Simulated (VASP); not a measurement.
# AlP in VASP: a series of runs, part 2 of 3

VASP 6.6.1.

## Step 3: Single point, PBE

This run uses another cell than the first one, of 20.87 Å³/atom, 0.924 times its volume.

INCAR reads:

```
PREC = Accurate
ENCUT = 500
EDIFF = 1E-6
ISMEAR = 0
SIGMA = 0.05
LREAL = F
LASPH = T
NELM = 120
ALGO = Normal
ISIF = 2
LWAVE = F
LCHARG = F
GGA = PE
NBANDS = 11
GGA_COMPAT = F
```

KPOINTS reads:

```
Automatic mesh
0
Gamma
  10 10 10
```

POSCAR reads:

```
AlP
1.0
    0.0000000000      2.7534005734      2.7534005734
    2.7534005734      0.0000000000      2.7534005734
    2.7534005734      2.7534005734      0.0000000000
Al P
1 1
Direct
    0.0000000000      0.0000000000      0.0000000000
    0.7500000000      0.7500000000      0.7500000000
```

Potentials or basis: VASP PAW PBE potentials, release 64 (Al, P).

Run with:

```sh
cat potpaw_PBE.64/Al/POTCAR potpaw_PBE.64/P/POTCAR > POTCAR
mpirun -np 1 vasp_std > vasp.out
```

OUTCAR:

```text
PREC = Accurate
   ENCUT = 500
   EDIFF = 1E-6
   ISMEAR = 0
   LREAL = F
   LASPH = T
   NELM = 120
   ISIF = 2
   GGA = PE

 ion  position               nearest neighbor table
   1  0.000  0.000  0.000-   2 2.38   2 2.38   2 2.38   2 2.38
   2  0.750  0.750  0.750-   1 2.38   1 2.38   1 2.38   1 2.38

  LATTYP: Found a face centered cubic cell.
 ALAT       =     5.5068011468

  Lattice vectors:

 A1 = (   0.0000000000,   2.7534005734,   2.7534005734)
 A2 = (   2.7534005734,   0.0000000000,   2.7534005734)
 A3 = (   2.7534005734,   2.7534005734,   0.0000000000)

Analysis of symmetry for initial positions (statically):
=====================================================================
 Subroutine PRICEL returns:
 Original cell was already a primitive cell.

 Routine SETGRP: Setting up the symmetry group for a
 face centered cubic supercell.

 Subroutine GETGRP returns: Found 24 space group operations
 (whereof 24 operations were pure point group operations)
 out of a pool of 48 trial point group operations.

The static configuration has the point symmetry T_d .

Analysis of symmetry for dynamics (positions and initial velocities):
=====================================================================
 Subroutine PRICEL returns:
 Original cell was already a primitive cell.

 Routine SETGRP: Setting up the symmetry group for a
 face centered cubic supercell.

 Subroutine GETGRP returns: Found 24 space group operations
 (whereof 24 operations were pure point group operations)
 out of a pool of 48 trial point group operations.

The dynamic configuration has the point symmetry T_d .

 Subroutine INISYM returns: Found 24 space group operations
 (whereof 24 operations are pure point group operations),
 and found     1 'primitive' translations

----------------------------------------------------------------------------------------

                                     Primitive cell

  volume of cell :      41.7482
[... 111 lines left out ...]
  Fermi-wavevector in a.u.,A,eV,Ry     =   0.943826  1.783573 12.120181  0.890808
  Thomas-Fermi vector in A             =   2.071572
   LORBIT       =      0    0 simple, 1 ext, 2 COOP (PROOUT), +10 PAW based schemes
   GGA     = PE    functional components
   LHFCALC =     F    Hartree Fock is set to
   AEXX    =    0.0000 exact exchange contribution
   IVDW    =     0    specifies the selected vdW correction
   LEPSILON=     F    determine dielectric tensor
   LRPA    =     F    only Hartree local field effects (RPA)
 non-spin polarized calculation
 Gauss-broadening in eV      SIGMA  =   0.05
  energy-cutoff  :      500.00
  volume of cell :       41.75
 maximum number of plane-waves:      1073
   NGX = 15   NGY = 15   NGZ = 15

 number of electron       8.0000001 magnetization

 Free energy of the ion-electron system (eV)
  ---------------------------------------------------
  ext. energy  EPLUGINS =         0.00000000
  ---------------------------------------------------
  free energy    TOTEN  =       -10.37758759 eV

  energy without entropy =      -10.37758759  energy(sigma->0) =      -10.37758759

 E-fermi :   4.5647     XC(G=0):  -9.1100

 val. band max:        4.3479289898   @ k =   0.0000   0.0000   0.0000
 cond. band min:       5.9774302719   @ k =   0.5000   0.5000   0.0000
 fundamental gap:      1.6295012820
 Fermi energy:         4.5647436606

 k-point     1 :       0.0000    0.0000    0.0000
  band No.  band energies     occupation
      1      -7.0123      2.00000
      2       4.3479      2.00000
      3       4.3479      2.00000
      4       4.3479      2.00000
      5       7.4357      0.00000
      6       8.8739      0.00000
      7       8.8739      0.00000
      8       8.8739      0.00000
      9      13.1538      0.00000
     10      13.1538      0.00000
     11      14.4620      0.00000
[... 309 lines left out ...]
 k-point    24 :       0.4000    0.3000    0.0000
  band No.  band energies     occupation
      1      -5.4196      2.00000
      2       0.1017      2.00000
      3       2.3390      2.00000
      4       2.6504      2.00000
      5       6.7587      0.00000
      6       7.7941      0.00000
      7      12.1924      0.00000
      8      12.4910      0.00000
      9      14.7236      0.00000
     10      15.7636      0.00000
     11      17.7377      0.00000

 [... further k-points ...]
[... 5 lines left out ...]
  --------------------------------------------------------------------------------------
  -------------------------------------------------------------------------------------
  Total       -0.0129965     -0.0129965     -0.0129965      0.0000000      0.0000000      0.0000000
  in kB       -0.4987693     -0.4987693     -0.4987693      0.0000000      0.0000000      0.0000000
  external PRESSURE =      -0.4987693 kB  Pullay stress =       0.0000000 kB

 VOLUME and BASIS-vectors are now :
 -----------------------------------------------------------------------------
  energy-cutoff  :      500.00
  volume of cell :       41.75
      direct lattice vectors                 reciprocal lattice vectors
     0.000000000  2.753400573  2.753400573    -0.181593628  0.181593628  0.181593628
     2.753400573  0.000000000  2.753400573     0.181593628 -0.181593628  0.181593628
     2.753400573  2.753400573  0.000000000     0.181593628  0.181593628 -0.181593628

 POSITION                                       TOTAL-FORCE (eV/Angst)
 -----------------------------------------------------------------------------------
      0.00000      0.00000      0.00000        -0.000000     -0.000000     -0.000000
      4.13010      4.13010      4.13010         0.000000      0.000000      0.000000
 -----------------------------------------------------------------------------------
    total drift:                                0.000000      0.000000      0.000000

  FREE ENERGIE OF THE ION-ELECTRON SYSTEM (eV)
  ---------------------------------------------------
  free  energy   TOTEN  =       -10.3775875851 eV

  energy  without entropy=      -10.3775875851  energy(sigma->0) =      -10.37758759
```

OSZICAR:

```text
N       E                     dE             d eps       ncg     rms          rms(c)
DAV:   1     0.115533225580E+02    0.11553E+02   -0.29288E+03  1042   0.528E+02
DAV:   2    -0.983296605210E+01   -0.21386E+02   -0.20392E+02  1317   0.875E+01
DAV:   3    -0.107109364663E+02   -0.87797E+00   -0.87615E+00  1304   0.172E+01
DAV:   4    -0.107188347478E+02   -0.78983E-02   -0.78975E-02  1235   0.196E+00
DAV:   5    -0.107189764936E+02   -0.14175E-03   -0.14174E-03  1312   0.253E-01    0.441E+00
DAV:   6    -0.104169281388E+02    0.30205E+00   -0.62472E-01  1174   0.291E+00    0.279E+00
DAV:   7    -0.103770478554E+02    0.39880E-01   -0.21103E-01  1268   0.186E+00    0.142E+00
DAV:   8    -0.103775098894E+02   -0.46203E-03   -0.15059E-02  1195   0.594E-01    0.245E-01
DAV:   9    -0.103774154704E+02    0.94419E-04   -0.75359E-04  1226   0.149E-01    0.100E-01
DAV:  10    -0.103775820743E+02   -0.16660E-03   -0.25121E-04  1172   0.826E-02    0.128E-02
DAV:  11    -0.103775868266E+02   -0.47523E-05   -0.25791E-05  1323   0.228E-02    0.730E-03
DAV:  12    -0.103775875851E+02   -0.75849E-06   -0.15143E-06  1196   0.701E-03
   1 F= -.10377588E+02 E0= -.10377588E+02  d E =-.577126E-12
```

stdout:

```text
POSCAR found type information on POSCAR AlP
 POSCAR found :  2 types and       2 ions
 scaLAPACK will be used
 LDA part: xc-table for (Slater+PW92), standard interpolation
 POSCAR, INCAR and KPOINTS ok, starting setup
 FFT: planning ... GRIDC
 FFT: planning ... GRID_SOFT
 FFT: planning ... GRID
 WAVECAR not read
 entering main loop
```

Wall time 37 s (1 thread of Intel Xeon 8259CL, shared host); peak memory 0.16 GiB.

What came out:

```
Free energy            : -10.3776 eV
Pressure               : 0.0 GPa
Band gap on the k mesh : 1.63 eV, indirect (least direct gap 3.09 eV)
```

## Step 4: Single point, PBE (one atom moved)

INCAR reads:

```
SYSTEM = AlP
PREC = Accurate ; ENCUT = 500
EDIFF = 1E-6 ; ISMEAR = 0
SIGMA = 0.02 ; LREAL = .False.
LASPH = .True. ; NELM = 120
ALGO = Normal ; ISIF = 2
LWAVE = .False. ; LCHARG = .False.
GGA = PE ; NBANDS = 11
GGA_COMPAT = .False.
```

KPOINTS reads:

```
Automatic mesh
0
Gamma
  8 8 8
  0 0 0
```

POSCAR reads:

```
AlP
1.0
    0.0000000000      2.7255000000      2.7255000000
    2.7255000000      0.0000000000      2.7255000000
    2.7255000000      2.7255000000      0.0000000000
Al P
1 1
Direct
   -0.0082553660      0.0082553660      0.0082553660
    0.7500000000      0.7500000000      0.7500000000
```

Run with:

```sh
cat potpaw_PBE.64/Al/POTCAR potpaw_PBE.64/P/POTCAR > POTCAR
mpirun -np 1 vasp_std > vasp.out
```

Run time: 58 s. Hardware: 1 thread of Intel Xeon 8259CL, shared host; peak memory 0.17 GiB.

Results (log left out):

* Free energy: -10.3563 eV
* Pressure: 2.7 GPa
* Largest force: 0.465 eV/Å
* Band gap on the k mesh: 1.44 eV, indirect (least direct gap 3.22 eV)

Forces on the atoms (eV/Å):
```
Al  -0.465  0.000  0.000
P    0.465  0.000  0.000
```

Stress tensor (GPa, compression positive):
```
 2.64  0.00  0.00
 0.00  2.75 -1.58
 0.00 -1.58  2.75
```

Levels at points of the mesh, in eV from the valence-band top:
```
           k point  band 1  band 2  band 3  band 4  band 5  band 6  band 7  band 8
(0.00, 0.00, 0.00)  -11.66   -0.25   -0.12    0.00    3.22    4.41    4.44    4.50
(0.50, 0.00, 0.00)   -9.98   -5.61   -0.99   -0.83    2.69    4.57    4.76    8.15
(0.00, 0.50, 0.00)   -9.95   -5.74   -0.94   -0.78    2.73    4.64    4.83    8.18
(0.50, 0.50, 0.00)   -9.30   -5.45   -2.23   -2.23    1.45    2.34   11.00   11.00
(0.00, 0.50, 0.50)   -9.30   -5.44   -2.30   -2.17    1.44    2.35   10.97   11.01
```

Caveat: the cell differs from its parent crystal (one atom moved).

## Step 5: Single point, PBE

INCAR reads:

```
SYSTEM = AlP
PREC     = Accurate       ! precision mode
ENCUT    = 500            ! plane-wave cutoff, eV
EDIFF    = 1E-6           ! SCF threshold, eV
ISMEAR   = 0              ! smearing method
SIGMA    = 0.05           ! smearing width, eV
LREAL    = .FALSE.        ! projectors in reciprocal space
LASPH    = .TRUE.         ! aspherical terms in the spheres
NELM     = 120            ! most SCF steps
ALGO     = Normal         ! electronic algorithm
ISIF     = 2              ! what is computed and relaxed
LWAVE    = .FALSE.        ! write WAVECAR
LCHARG   = .TRUE.         ! write CHGCAR
GGA      = PE             ! functional
LELF     = .TRUE.         ! ELF
LVHAR    = .TRUE.       
NBANDS   = 26             ! bands
GGA_COMPAT= .FALSE.
```

KPOINTS reads:

```
regular mesh
0
G
  6 6 6
  0 0 0
```

POSCAR reads:

```
AlP
1.0
    5.5068011467      0.0000000000      0.0000000000
    0.0000000000     -5.5068011467      0.0000000000
    0.0000000000      0.0000000000     -5.5068011467
Al P
4 4
Direct
    0.0000000000      0.0000000000      0.0000000000
    0.5000000000      0.5000000000      0.0000000000
    0.5000000000      0.0000000000      0.5000000000
    0.0000000000      0.5000000000      0.5000000000
    0.7500000000      0.7500000000      0.7500000000
    0.2500000000      0.2500000000      0.7500000000
    0.2500000000      0.7500000000      0.2500000000
    0.7500000000      0.2500000000      0.2500000000
```

Run with:

```sh
cat potpaw_PBE.64/Al/POTCAR potpaw_PBE.64/P/POTCAR > POTCAR
mpirun -np 1 vasp_std > vasp.out
```

Run time: 2 min. Hardware: 1 thread of Intel Xeon 8259CL, shared host; peak memory 0.26 GiB.

Results (log left out):

```yaml
Free_energy: -41.5108 eV
Pressure: -0.1 GPa
Band_gap_on_the_k_mesh: 1.63 eV
```

Levels at points of the mesh, in eV from the valence-band top:
```tsv
k point	band 13	band 14	band 15	band 16	band 17	band 18	band 19	band 20
(0.00, 0.00, 0.00)	-2.05	0.00	0.00	0.00	1.63	1.63	1.63	2.48
(0.50, 0.00, 0.00)	-1.25	-1.25	-1.25	-1.25	2.86	2.86	4.05	4.05
(0.50, 0.50, 0.00)	-0.82	-0.82	-0.82	-0.82	3.74	3.74	3.74	3.74
(0.50, 0.50, 0.50)	-0.75	-0.75	-0.75	-0.75	2.72	2.72	2.72	2.72
```

A k mesh can miss the band edges. Expect the measured gap to be larger: semilocal functionals such as PBE lack the derivative discontinuity.

(Continued in part 3 of 3.)
